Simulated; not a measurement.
Input file:

```yaml
crystal:
  lattice:
    - [2.8877778691, -5.2553344312, 0.0]
    - [2.8877778691, 5.2553344312, 0.0]
    - [0.0, 0.0, 4.749960483]
  atoms:
    - { symbol: Ti, position: [0.1766633301, 0.8233366699, 0.75] }
    - { symbol: Ti, position: [0.8233366699, 0.1766633301, 0.25] }
    - { symbol: Ti, position: [0.1676726286, 0.3149879892, 0.75] }
    - { symbol: Ti, position: [0.3149879892, 0.1676726286, 0.25] }
    - { symbol: Ti, position: [0.8323273714, 0.6850120108, 0.25] }
    - { symbol: Ti, position: [0.6850120108, 0.8323273714, 0.75] }
    - { symbol: Sn, position: [0.6673550685, 0.3326449315, 0.75] }
    - { symbol: Sn, position: [0.3326449315, 0.6673550685, 0.25] }
basis:
  ecutwfc: 420
kpoints:
  mp_grid: { grid: [8, 8, 8] }
  band_path:
    path:
      - [[0.0, 0.0, 0.0], [-0.5, 0.5, 0.0], [-0.32548608, 0.67451392, 0.0]]
      - [[0.32548608, 0.32548608, 0.0], [0.0, 0.0, 0.0], [0.0, 0.0, 0.5], [0.32548608, 0.32548608, 0.5]]
      - [[-0.32548608, 0.67451392, 0.5], [-0.5, 0.5, 0.5], [-0.5, 0.5, 0.0]]
      - [[0.0, 0.0, 0.0], [0.0, 0.5, 0.0], [0.0, 0.5, 0.5], [0.0, 0.0, 0.5], [-0.5, 0.5, 0.5]]
    npoints: 14
hamiltonian:
  xc: pbe
scf:
  occupations: { method: gaussian, width: 0.1 }
  n_extra_bands: 20
output:
  forces: true
  stress: true
  eigenvalues: true
  populations: true
  dos: { projected: true, de: 0.02, nscf_kmesh: { grid: [12, 12, 12] } }
  bader: true
  write_density: true
  write_potential: true
  elf: true
  volumetric_format: npy
```

Run as
```bash
dft run input.yaml --threads 2 --pin off --max-ram 5120MiB --backend cpu --events-out ev --progress --plain --runs-dir out
```

These are results of an electronic-structure code, DFT PBE, scalar-relativistic, plane waves, PAW, not measurements.

Part of what the program printed, abridged:

```
scf.n_extra_bands = 20 over 50 filled bands (N_el = 100.0): the run solves 70 bands
Pseudopotentials: kind: paw
Pseudopotential: Ti, paw, valence charge 12, recommended cutoff 420 eV (normal)
Pseudopotential: Sn, paw, valence charge 14, recommended cutoff 420 eV (normal)
Functional definition: PBE
Crystal: 8 atoms, lattice volume = 144.173 Å³
Basis set: ecut = 420 eV, 2803 PW (Γ), exchange–correlation on 90×90×64 points (8 copies of the dense FFT grid, shifted against one another)
Bands: 70, of which v1, the nominal top of the filled ones, is band 50 counted from 1 (49 counted from 0)
Symmetry: 8 space group operations
Space group: Cmcm (ITA 63), of the structure as read, at distance tolerance 5.2e-5 Å
k-points: 105 of 512
Initial density: superposition of atomic densities (neutral atoms: chi_scale 0, normalization atom), corrected by the library's trained network
Initial wavefunctions: pseudopotential atomic-orbital guess
Functional: x = pbe(κ = 0.804, μ = 0.21951497), c = pbe(β = 0.06672455)
SCF iter   1: F=—  HF=-27048.847249 eV  |F-HF|=—  |Δ(HF+E_count)|=         —  Δρ=3.88e-3  dr2=1.57e-2  ethr=1.77e-3  ⟨swp⟩=6.1  Hψ=29905  notcnv=0
SCF iter   2: F=—  HF=-27048.845208 eV  |F-HF|=—  |Δ(HF+E_count)|=   2.04e-3  Δρ=2.02e-3  dr2=4.59e-3  ethr=1.57e-5  ⟨swp⟩=1.5  Hψ=8745  notcnv=0
SCF iter   3: F=—  HF=-27048.845222 eV  |F-HF|=—  |Δ(HF+E_count)|=   1.45e-5  Δρ=3.99e-4  dr2=1.63e-4  ethr=4.59e-6  ⟨swp⟩=2.0  Hψ=7472  notcnv=0
SCF iter   4: F=—  HF=-27048.845246 eV  |F-HF|=—  |Δ(HF+E_count)|=   2.32e-5  Δρ=8.49e-5  dr2=9.20e-6  ethr=1.63e-7  ⟨swp⟩=2.4  Hψ=9016  notcnv=0
SCF iter   5: F=—  HF=-27048.845434 eV  |F-HF|=—  |Δ(HF+E_count)|=   1.88e-4  Δρ=2.46e-5  dr2=8.10e-7  ethr=9.20e-9  ⟨swp⟩=2.0  Hψ=8645  notcnv=0
SCF iter   6: F=-27048.845434 eV  HF=-27048.845434 eV  |F-HF|=2.20e-9  |Δ(HF+E_count)|=   1.38e-7  Δρ=5.83e-6  dr2=3.01e-8  ethr=1.00e-10  ⟨swp⟩=12.2  Hψ=48349  notcnv=0
SCF 1 converged in 6 iterations: F = -27048.845434 eV  dr2 = 3.01e-8
SCF converged after 6 iterations
Free energy (F): -27048.845434 eV
Harris-Foulkes:  -27048.845434 eV  (|F-HF|=2.20e-9)
Internal energy: -27048.807461 eV  (E = F + TS)
E sigma→0 (E₀):  -27048.826447 eV
Entropy (-TS):   -0.037972 eV (-4.747 meV/atom)
Fermi energy:    13.989119 eV
--- Per-component energies (eV) ---
  E_band       = -971.913957
  E_kinetic    = 2014.879059
  E_local      = -6097.606341  (includes V_loc(G=0)·N_el)
  E_nonlocal   = -11.289770
  E_hartree    = 2899.080578
  E_xc         = -1351.129306
  E_vxc        = -926.364665  (∫ρ·V_xc dr)
  E_paw        = -14566.971561  (= ΣΔE_a)
  E_vpaw       = -1749.693410  (= ΣTr[D̂ρ^β])
  E_aug_tail   = 0.000734  (compensation charges beyond the density's cutoff)
  E_ewald      = -9935.770855
  E_smearing   = -0.037972  (= −TS)
--- Forces (eV/Å), atoms counted from 1 ---
  atom   1  Ti     0.00000000    -0.00191261     0.00000000
  atom   2  Ti     0.00000000     0.00191261     0.00000000
  atom   3  Ti     0.00049538     0.00020258     0.00000000
  atom   4  Ti     0.00049538    -0.00020258     0.00000000
  atom   5  Ti    -0.00049538    -0.00020258     0.00000000
  atom   6  Ti    -0.00049538     0.00020258     0.00000000
  atom   7  Sn     0.00000000     0.00062896     0.00000000
  atom   8  Sn     0.00000000    -0.00062896     0.00000000
--- Stress (GPa, compression-positive) ---
        0.014921       0.000000       0.000000
        0.000000      -0.003473       0.000000
        0.000000       0.000000       0.009718
  P = ⅓ Tr σ = 0.0071 GPa (0.071 kbar)
--- Band table (eV; the first three rows and the last of 105) ---
  k-point 0: bands = ["-42.8142", "-42.7909", "-42.7069", "-42.6809", "-42.6735", "-42.6272", "-19.2705", "-19.2286", "-19.2152", "-19.1646", "-19.1414", "-19.1240", "-19.1186", "-19.1125", "-19.0973", "-19.0072", "-18.9679", "-18.8697", "-18.8286", "-18.8097", "-18.8041", "-18.8024", "-18.7355", "-18.7014", "-6.9996", "-6.9964", "-6.9884", "-6.9800", "-6.9795", "-6.9773", "-6.9747", "-6.9707", "-6.9615", "-6.9498", "4.5188", "6.6419", "10.7289", "11.0012", "11.0019", "11.3392", "11.3612", "11.6864", "12.0962", "12.7176", "12.7432", "12.7952", "12.9737", "13.0396", "13.2924", "13.5070", "14.1411", "14.3042", "14.4217", "14.7608", "14.8823", "15.4195", "15.6957", "15.9574", "15.9927", "15.998 ...
  k-point 1: bands = ["-42.8123", "-42.7909", "-42.7066", "-42.6788", "-42.6757", "-42.6292", "-19.2627", "-19.2294", "-19.2282", "-19.1811", "-19.1718", "-19.1340", "-19.1128", "-19.0782", "-19.0727", "-19.0074", "-18.9547", "-18.8724", "-18.8289", "-18.8159", "-18.8097", "-18.8024", "-18.7343", "-18.7027", "-6.9995", "-6.9973", "-6.9883", "-6.9829", "-6.9803", "-6.9756", "-6.9710", "-6.9707", "-6.9624", "-6.9507", "4.6139", "6.5972", "10.7729", "10.9208", "11.0470", "11.3624", "11.4544", "11.4665", "11.9690", "12.7886", "12.8269", "12.9091", "12.9773", "13.0075", "13.2804", "13.5430", "14.1053", "14.3329", "14.5022", "14.6828", "14.8621", "15.4553", "15.6304", "15.8222", "15.8905", "15.933 ...
  k-point 2: bands = ["-42.8074", "-42.7911", "-42.7055", "-42.6817", "-42.6730", "-42.6351", "-19.2487", "-19.2437", "-19.2314", "-19.2097", "-19.1923", "-19.1732", "-19.0997", "-19.0317", "-19.0265", "-19.0043", "-18.9314", "-18.8775", "-18.8507", "-18.8254", "-18.8138", "-18.8034", "-18.7307", "-18.7064", "-6.9993", "-6.9989", "-6.9883", "-6.9867", "-6.9794", "-6.9728", "-6.9711", "-6.9661", "-6.9648", "-6.9529", "4.8856", "6.4482", "10.5884", "10.7218", "11.0490", "11.1854", "11.7669", "11.7863", "12.0499", "12.5758", "12.6414", "12.9077", "12.9506", "13.2994", "13.4371", "13.6203", "14.0177", "14.3079", "14.4824", "14.6044", "14.8119", "15.4804", "15.5020", "15.6856", "15.7075", "15.788 ...
  k-point 104: bands = ["-42.7914", "-42.7914", "-42.7015", "-42.7015", "-42.6541", "-42.6541", "-19.2405", "-19.2405", "-19.1966", "-19.1966", "-19.1187", "-19.1187", "-19.0413", "-19.0413", "-19.0190", "-19.0190", "-18.9678", "-18.9678", "-18.8601", "-18.8601", "-18.8417", "-18.8417", "-18.7224", "-18.7224", "-6.9953", "-6.9953", "-6.9812", "-6.9812", "-6.9744", "-6.9744", "-6.9666", "-6.9666", "-6.9592", "-6.9592", "6.1564", "6.1564", "9.3312", "9.3312", "11.2218", "11.2218", "11.6936", "11.6936", "12.0128", "12.0128", "13.3647", "13.3647", "13.5096", "13.5096", "13.6389", "13.6389", "14.1594", "14.1594", "14.4163", "14.4163", "15.3020", "15.3020", "15.4235", "15.4235", "15.4355", "15.435 ...
--- Löwdin populations: 8 sites ---
  site symbol q [e]
     0     Ti     11.6308
     1     Ti     11.6308
     2     Ti     11.6863
     3     Ti     11.6863
     4     Ti     11.6863
     5     Ti     11.6863
     6     Sn     14.6421
     7     Sn     14.6421
  spilling = 0.007089 (of n_electrons = 100.000000)
--- Bader charges: 8 sites ---
  site symbol charge [e]  shift [e]
     0     Ti      0.5556     0.0022
     1     Ti      0.5556     0.0022
     2     Ti      0.4900     0.0014
     3     Ti      0.4900     0.0014
     4     Ti      0.4900     0.0014
     5     Ti      0.4900     0.0014
     6     Sn     -1.5356     0.0049
     7     Sn     -1.5356     0.0049
  estimated error of the sums over rays = 7.9e-4 e
```

The run converged.

The run took 2.6 min on 2 threads of Arm Neoverse V2 (shared host), peak memory 1.8 GiB.